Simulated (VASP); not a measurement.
# Sr3B2S6 (C2/c) in VASP: further runs

The runs below take Sr3B2S6 through electric field gradients, with PBE, r2SCAN.

All numbers are computed with VASP 6.6.1; they aren't measurements. Logs are shortened: lines on timing, memory, paths and dates and some standing lists are left out, and cuts for length are marked.

## 1. Starting point

It takes space group C2/c (No. 15, monoclinic). The conventional cell has a = 10.250 Å, b = 6.649 Å, c = 15.515 Å, α = 90.00°, β = 102.24°, γ = 90.00°. Sr (site symmetry 1) is surrounded by 8 S at 3.03 to 3.19 Å and 2 B at 3.38 to 3.39 Å. Sr (site symmetry 2) is surrounded by 8 S at 3.10 to 3.20 Å and 2 B at 3.43 Å. Around B (site symmetry 1) lie 3 S at 1.81 to 1.84 Å. S (site symmetry 1) is surrounded by 1 B at 1.84 Å. Around S (site symmetry 1) lie 1 B at 1.81 Å. Around S (site symmetry 1) lie 1 B at 1.83 Å.

The cell comes from a database or a generator and needn't be the stable form of this composition.

## 2. Electric field gradients, PBE

INCAR reads:

```
ALGO     = Fast           # electronic algorithm
EDIFF    = 1E-8           # SCF threshold, eV
ENCUT    = 520            # plane-wave cutoff, eV
GGA      = PE             # functional
ISIF     = 2              # what is computed and relaxed
ISMEAR   = -1             # smearing method
LASPH    = T              # aspherical terms in the spheres
LCHARG   = F              # write CHGCAR
LEFG     = T            
LREAL    = Auto         
LWAVE    = F              # write WAVECAR
NBANDS   = 89             # bands
NELM     = 60             # most SCF steps
PREC     = Accurate       # precision mode
SIGMA    = 0.02           # smearing width, eV
```

KPOINTS reads:

```
k-points
0
Gamma
  5 5 2
```

POSCAR reads:

```
Sr3B2S6
1.0
    5.1247617528     -3.3246310400      0.0000000000
    5.1247617528      3.3246310400      0.0000000000
   -3.2895947615      0.0000000000     15.1621940192
Sr B S
6 4 12
Direct
    0.6483193100      0.6771650700      0.5868145900
    0.3228349300      0.3516806900      0.9131854100
    0.3516806900      0.3228349300      0.4131854100
    0.6771650700      0.6483193100      0.0868145900
    0.9796155400      0.0203844600      0.7500000000
    0.0203844600      0.9796155400      0.2500000000
    0.2570354400      0.4657162300      0.6351830900
    0.5342837700      0.7429645600      0.8648169100
    0.7429645600      0.5342837700      0.3648169100
    0.4657162300      0.2570354400      0.1351830900
    0.1271700800      0.7233123500      0.5704561200
    0.2766876500      0.8728299200      0.9295438800
    0.4722308700      0.0844789600      0.2200035800
    0.9155210400      0.5277691300      0.2799964200
    0.5277691300      0.9155210400      0.7799964200
    0.0844789600      0.4722308700      0.7200035800
    0.2318978400      0.5459250200      0.1078117300
    0.4540749800      0.7681021600      0.3921882700
    0.7681021600      0.4540749800      0.8921882700
    0.5459250200      0.2318978400      0.6078117300
    0.7233123500      0.1271700800      0.0704561200
    0.8728299200      0.2766876500      0.4295438800
```

Potentials or basis: VASP PAW PBE potentials, release 64 (Sr_sv, B, S).

Launch:

```console
cat potpaw_PBE.64/Sr_sv/POTCAR potpaw_PBE.64/B/POTCAR potpaw_PBE.64/S/POTCAR > POTCAR
mpirun -np 1 vasp_std > vasp.out
```

OUTCAR:

```text
EDIFF = 1E-8
   ENCUT = 520
   GGA = PE
   ISIF = 2
   ISMEAR = -1
   LASPH = T
   LREAL = Auto
   NELM = 60
   PREC = Accurate

 ion  position               nearest neighbor table
   1  0.648  0.677  0.587-  16 3.03  11 3.05  18 3.10  11 3.11  20 3.11  20 3.15  15 3.16  22 3.19
                             7 3.38   7 3.39   9 3.49   3 3.82   5 3.83   5 4.67   5 4.72   3 4.72
   2  0.323  0.352  0.913-  15 3.03  12 3.05  17 3.10  12 3.11  19 3.11  19 3.15  16 3.16  21 3.19
                             8 3.38   8 3.39  10 3.49   4 3.82   5 3.83   5 4.67   5 4.72   4 4.72
   3  0.352  0.323  0.413-  14 3.03  22 3.05  20 3.10  22 3.11  18 3.11  18 3.15  13 3.16  11 3.19
                             9 3.38   9 3.39   7 3.49   1 3.82   6 3.83   6 4.67   6 4.72   1 4.72
   4  0.677  0.648  0.087-  13 3.03  21 3.05  19 3.10  21 3.11  17 3.11  17 3.15  14 3.16  12 3.19
                            10 3.38  10 3.39   8 3.49   2 3.82   6 3.83   6 4.67   6 4.72   2 4.72
   5  0.980  0.020  0.750-  11 3.10  12 3.10  15 3.11  16 3.11  20 3.11  19 3.11  16 3.20  15 3.20
                             7 3.43   8 3.43   1 3.83   2 3.83   1 4.67   2 4.67   2 4.72   1 4.72
   6  0.020  0.980  0.250-  21 3.10  22 3.10  14 3.11  13 3.11  18 3.11  17 3.11  14 3.20  13 3.20
                            10 3.43   9 3.43   3 3.83   4 3.83   4 4.67   3 4.67   4 4.72   3 4.72
   7  0.257  0.466  0.635-  16 1.81  20 1.83  11 1.84   1 3.38   1 3.39   5 3.43   3 3.49
   8  0.534  0.743  0.865-  15 1.81  19 1.83  12 1.84   2 3.38   2 3.39   5 3.43   4 3.49
   9  0.743  0.534  0.365-  14 1.81  18 1.83  22 1.84   3 3.38   3 3.39   6 3.43   1 3.49
  10  0.466  0.257  0.135-  13 1.81  17 1.83  21 1.84   4 3.38   4 3.39   6 3.43   2 3.49
  11  0.127  0.723  0.570-   7 1.84   1 3.05   5 3.10   1 3.11   3 3.19
  12  0.277  0.873  0.930-   8 1.84   2 3.05   5 3.10   2 3.11   4 3.19
  13  0.472  0.084  0.220-  10 1.81   4 3.03   6 3.11   3 3.16   6 3.20
  14  0.916  0.528  0.280-   9 1.81   3 3.03   6 3.11   4 3.16   6 3.20
  15  0.528  0.916  0.780-   8 1.81   2 3.03   5 3.11   1 3.16   5 3.20
  16  0.084  0.472  0.720-   7 1.81   1 3.03   5 3.11   2 3.16   5 3.20
  17  0.232  0.546  0.108-  10 1.83   2 3.10   4 3.11   6 3.11   4 3.15
  18  0.454  0.768  0.392-   9 1.83   1 3.10   3 3.11   6 3.11   3 3.15
  19  0.768  0.454  0.892-   8 1.83   4 3.10   2 3.11   5 3.11   2 3.15
  20  0.546  0.232  0.608-   7 1.83   3 3.10   1 3.11   5 3.11   1 3.15
  21  0.723  0.127  0.070-  10 1.84   4 3.05   6 3.10   4 3.11   2 3.19
  22  0.873  0.277  0.430-   9 1.84   3 3.05   6 3.10   3 3.11   1 3.19

  LATTYP: Found a base centered monoclinic cell.
 ALAT       =    10.2495235056
 B/A-ratio  =     0.6487386537
 C/A-ratio  =     1.5137236742
 COS(beta)  =    -0.2120274657

  Lattice vectors:

 A1 = (   5.1247617528,  -3.3246310400,   0.0000000000)
 A2 = (   5.1247617528,   3.3246310400,   0.0000000000)
 A3 = (  -3.2895947615,   0.0000000000,  15.1621940192)

Analysis of symmetry for initial positions (statically):
=====================================================================
 Subroutine PRICEL returns:
 Original cell was already a primitive cell.

 Routine SETGRP: Setting up the symmetry group for a
 base centered monoclinic supercell.

 Subroutine GETGRP returns: Found  4 space group operations
 (whereof  2 operations were pure point group operations)
 out of a pool of  4 trial point group operations.

The static configuration has the point symmetry S_2 .
 The point group associated with its full space group is C_2h.

Analysis of symmetry for dynamics (positions and initial velocities):
=====================================================================
 Subroutine PRICEL returns:
 Original cell was already a primitive cell.

 Routine SETGRP: Setting up the symmetry group for a
 base centered monoclinic supercell.

 Subroutine GETGRP returns: Found  4 space group operations
 (whereof  2 operations were pure point group operations)
 out of a pool of  4 trial point group operations.

The dynamic configuration has the point symmetry S_2 .
 The point group associated with its full space group is C_2h.

 Subroutine INISYM returns: Found  4 space group operations
 (whereof  2 operations are pure point group operations),
 and found     1 'primitive' translations

----------------------------------------------------------------------------------------

                                     Primitive cell

  volume of cell :     516.6652

  direct lattice vectors                    reciprocal lattice vectors
[... 138 lines left out ...]
   IMIX   =      4    mixing-type and parameters
     AMIX     =   0.40;   BMIX     =  1.00
     AMIX_MAG =   1.60;   BMIX_MAG =  1.00
  volume/ion in A,a.u.               =      23.48       158.48
  Fermi-wavevector in a.u.,A,eV,Ry     =   1.069365  2.020807 15.558824  1.143541
  Thomas-Fermi vector in A             =   2.205042
   LORBIT       =      0    0 simple, 1 ext, 2 COOP (PROOUT), +10 PAW based schemes
   GGA     = PE    functional components
   LHFCALC =     F    Hartree Fock is set to
   AEXX    =    0.0000 exact exchange contribution
   IVDW    =     0    specifies the selected vdW correction
   LEPSILON=     F    determine dielectric tensor
   LRPA    =     F    only Hartree local field effects (RPA)
 non-spin polarized calculation
 RMM-DIIS sequential band-by-band and
  energy-cutoff  :      520.00
  volume of cell :      516.67
 maximum number of plane-waves:     13952
 NGX is ok and might be reduce to    48
   NGX = 23   NGY = 23   NGZ = 57

 number of electron     143.9999991 magnetization

 Free energy of the ion-electron system (eV)
  ---------------------------------------------------
  ext. energy  EPLUGINS =         0.00000000
  ---------------------------------------------------
  free energy    TOTEN  =      -116.95701738 eV

  energy without entropy =     -116.95701738  energy(sigma->0) =     -116.95701738

 E-fermi :   3.0265     XC(G=0):  -8.8265

 val. band max:        2.4775793009   @ k =   0.2000   0.2000   0.5000
 cond. band min:       4.8252043793   @ k =   0.4000   0.4000  -0.0000
 fundamental gap:      2.3476250783
 Fermi energy:         3.0265082287

 k-point     1 :       0.0000    0.0000    0.0000
  band No.  band energies     occupation
      1     -31.9642      2.00000
      2     -31.9641      2.00000
      3     -31.8616      2.00000
      4     -31.8609      2.00000
      5     -31.8496      2.00000
      6     -31.8491      2.00000
[... 1555 lines left out ...]
     83       7.2782      0.00000
     84       7.2784      0.00000
 [bands above 84 left out]

------------------------ aborting loop because EDIFF is reached ----------------------------------------

  FORCE on cell =-STRESS in cart. coord.  units (eV):
  Direction    XX          YY          ZZ          XY          YZ          ZX
  --------------------------------------------------------------------------------------
  -------------------------------------------------------------------------------------
  Total        2.1171512      2.2511785      2.2807067      0.0000000      0.0000000     -0.2346467
  in kB        6.5652803      6.9808987      7.0724655      0.0000000      0.0000000     -0.7276387
  external PRESSURE =       6.8728815 kB  Pullay stress =       0.0000000 kB

 VOLUME and BASIS-vectors are now :
 -----------------------------------------------------------------------------
  energy-cutoff  :      520.00
  volume of cell :      516.67
      direct lattice vectors                 reciprocal lattice vectors
     5.124761753 -3.324631040  0.000000000     0.097565511 -0.150392628  0.021167846
     5.124761753  3.324631040  0.000000000     0.097565511  0.150392628  0.021167846
    -3.289594762  0.000000000 15.162194019     0.000000000  0.000000000  0.065953516

 POSITION                                       TOTAL-FORCE (eV/Angst)
 -----------------------------------------------------------------------------------
      4.86241      0.09590      8.89740        -0.006707     -0.006357      0.007081
      0.45272      0.09590     13.84589         0.006707     -0.006357     -0.007081
      2.09752     -0.09590      6.26480         0.006707      0.006357     -0.007081
      6.50721     -0.09590      1.31630        -0.006707      0.006357      0.007081
      2.65757     -3.18909     11.37165        -0.000000     -0.014764      0.000000
      4.30236      3.18909      3.79055        -0.000000      0.014764      0.000000
[... 14 lines left out ...]
      4.12675     -1.98195      1.06827         0.028421     -0.027696     -0.018654
      4.47798     -1.98195      6.51283        -0.028421     -0.027696      0.018654
 -----------------------------------------------------------------------------------
    total drift:                               -0.000000     -0.000000     -0.000000

  FREE ENERGIE OF THE ION-ELECTRON SYSTEM (eV)
  ---------------------------------------------------
  free  energy   TOTEN  =      -116.9570173820 eV

  energy  without entropy=     -116.9570173820  energy(sigma->0) =     -116.95701738

 Electric field gradients (V/A^2)
---------------------------------------------------------------------
 ion       V_xx      V_yy      V_zz      V_xy      V_xz      V_yz
---------------------------------------------------------------------
   1       0.378     2.593    -2.971    11.046    -3.778    16.943
   2       0.378     2.593    -2.971   -11.046    -3.778   -16.943
   3       0.378     2.593    -2.971    11.046    -3.778    16.943
   4       0.378     2.593    -2.971   -11.046    -3.778   -16.943
   5       1.518    -2.596     1.078    -0.000    -6.751    -0.000
   6       1.518    -2.596     1.078     0.000    -6.751    -0.000
[... 14 lines left out ...]
  21      -3.110     3.968    -0.858   -47.232     0.807    51.308
  22      -3.110     3.968    -0.858    47.232     0.807   -51.308
---------------------------------------------------------------------

 Electric field gradients after diagonalization (V/A^2)
 (convention: |V_zz| > |V_xx| > |V_yy|)
----------------------------------------------------------------------
 ion       V_xx      V_yy      V_zz     asymmetry (V_yy - V_xx)/ V_zz
----------------------------------------------------------------------
   1      19.202     2.836   -22.038       0.743
   2      19.202     2.836   -22.038       0.743
   3      19.202     2.836   -22.038       0.743
   4      19.202     2.836   -22.038       0.743
   5      -5.457    -2.596     8.053       0.355
   6      -5.457    -2.596     8.053       0.355
[... 14 lines left out ...]
  21     -69.192    -1.271    70.463       0.964
  22     -69.192    -1.271    70.463       0.964
----------------------------------------------------------------------

           NMR quadrupolar parameters

 Cq : quadrupolar parameter    Cq=e*Q*V_zz/h
 eta: asymmetry parameters     (V_yy - V_xx)/ V_zz
 Q  : nuclear electric quadrupole moment in mb (millibarn)
----------------------------------------------------------------------
 ion       Cq(MHz)       eta       Q (mb)
----------------------------------------------------------------------
   1      -0.053       0.743       1.000
   2      -0.053       0.743       1.000
   3      -0.053       0.743       1.000
   4      -0.053       0.743       1.000
   5       0.019       0.355       1.000
   6       0.019       0.355       1.000
[... 14 lines left out ...]
  21       0.170       0.964       1.000
  22       0.170       0.964       1.000
----------------------------------------------------------------------
```

Wall time 79 min (1 thread of Intel Xeon Platinum 8488C (Sapphire Rapids), shared host); peak memory 0.93 GiB.

What came out:

```yaml
Free_energy: -116.9570 eV
Pressure: 0.7 GPa
Largest_force: 0.112 eV/Å
Band_gap_on_the_k_mesh: 2.35 eV, indirect (least direct gap 2.37 eV)
```

Forces in eV/Å, atoms in the order of the input:
```
Sr  -0.007 -0.006  0.007
Sr   0.007 -0.006 -0.007
Sr   0.007  0.006 -0.007
Sr  -0.007  0.006  0.007
Sr   0.000 -0.015  0.000
Sr   0.000  0.015  0.000
B    0.004  0.000  0.000
B   -0.004  0.000  0.000
B   -0.004  0.000  0.000
B    0.004  0.000  0.000
S    0.028  0.028 -0.019
S   -0.028  0.028  0.019
S   -0.064 -0.057  0.058
S    0.064 -0.057 -0.058
S    0.064  0.057 -0.058
S   -0.064  0.057  0.058
S    0.036  0.097 -0.044
S   -0.036  0.097  0.044
S   -0.036 -0.097  0.044
S    0.036 -0.097 -0.044
S    0.028 -0.028 -0.019
S   -0.028 -0.028  0.019
```

Stress tensor (GPa, compression positive):
```
 0.66  0.00 -0.07
 0.00  0.70  0.00
-0.07  0.00  0.71
```

Levels at points of the mesh, in eV from the valence-band top:
```
           k point  band 70  band 71  band 72  band 73  band 74  band 75
(0.00, 0.00, 0.00)    -0.59    -0.34     0.00     2.45     2.58     2.80
(0.00, 0.00, 0.50)    -0.65    -0.13    -0.13     2.53     2.53     2.79
```

Electric field gradients, principal values (V/Å²):
| atom | Vxx | Vyy | Vzz |
| --- | --- | --- | --- |
| 1 Sr | 2.836 | 19.202 | -22.038 |
| 2 Sr | 2.836 | 19.202 | -22.038 |
| 3 Sr | 2.836 | 19.202 | -22.038 |
| 4 Sr | 2.836 | 19.202 | -22.038 |
| 5 Sr | -2.596 | -5.457 | 8.053 |
| 6 Sr | -2.596 | -5.457 | 8.053 |
| 7 B | -13.727 | -15.353 | 29.080 |
| 8 B | -13.727 | -15.353 | 29.080 |
| 9 B | -13.727 | -15.353 | 29.080 |
| 10 B | -13.727 | -15.353 | 29.080 |
| 11 S | -1.271 | -69.192 | 70.463 |
| 12 S | -1.271 | -69.192 | 70.463 |
| 13 S | 9.621 | 76.213 | -85.833 |
| 14 S | 9.621 | 76.213 | -85.833 |
| 15 S | 9.621 | 76.213 | -85.833 |
| 16 S | 9.621 | 76.213 | -85.833 |
| 17 S | -0.535 | -75.411 | 75.946 |
| 18 S | -0.535 | -75.411 | 75.946 |
| 19 S | -0.535 | -75.411 | 75.946 |
| 20 S | -0.535 | -75.411 | 75.946 |
| 21 S | -1.271 | -69.192 | 70.463 |
| 22 S | -1.271 | -69.192 | 70.463 |

Caveat: an odd mesh through Γ misses points on the zone boundary, where band edges often lie.

(Continued in part 2 of 2.)
